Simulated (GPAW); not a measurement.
## AlAs: single point with PBE

AlAs:

```
CELL_PARAMETERS angstrom
0.00000 2.83040 2.83040
2.83040 0.00000 2.83040
2.83040 2.83040 0.00000
ATOMIC_POSITIONS crystal
As 0.25000 0.25000 0.25000
Al 0.00000 0.00000 0.00000
```

- Program: GPAW 26.7.0
- Task: single point
- Functional: PBE
- Potentials or basis: GPAW PAW data sets (gpaw-data 1.2.1)
- Cutoff: 500 eV
- Basis: pw
- k mesh: 8 × 8 × 8
- Occupations: fermi-dirac, width 0.05 eV
- Spin: no spin polarisation
- Maxiter: 50

- Pressure: 2.9 GPa
- Band gap on the k mesh: 1.43 eV, indirect (least direct gap 2.06 eV)

Levels at points of the mesh, in eV from the valence-band top:
```tsv
k point	band 1	band 2	band 3	band 4	band 5	band 6	band 7
(0.00, 0.00, 0.00)	-11.86	0.00	0.00	0.00	2.06	4.29	4.29
(0.50, 0.50, 0.00)	-9.89	-5.43	-2.17	-2.17	1.43	2.29	10.35
(0.50, 0.50, 0.50)	-10.44	-5.57	-0.82	-0.82	2.15	4.68	4.68
```

It took 6.8 s on 1 thread of Arm Neoverse V2 (shared host), peak memory 0.14 GiB.

Caveat: the cutoff is short for stress and forces, so pressures can be off by a GPa or more. A k mesh can miss the band edges.
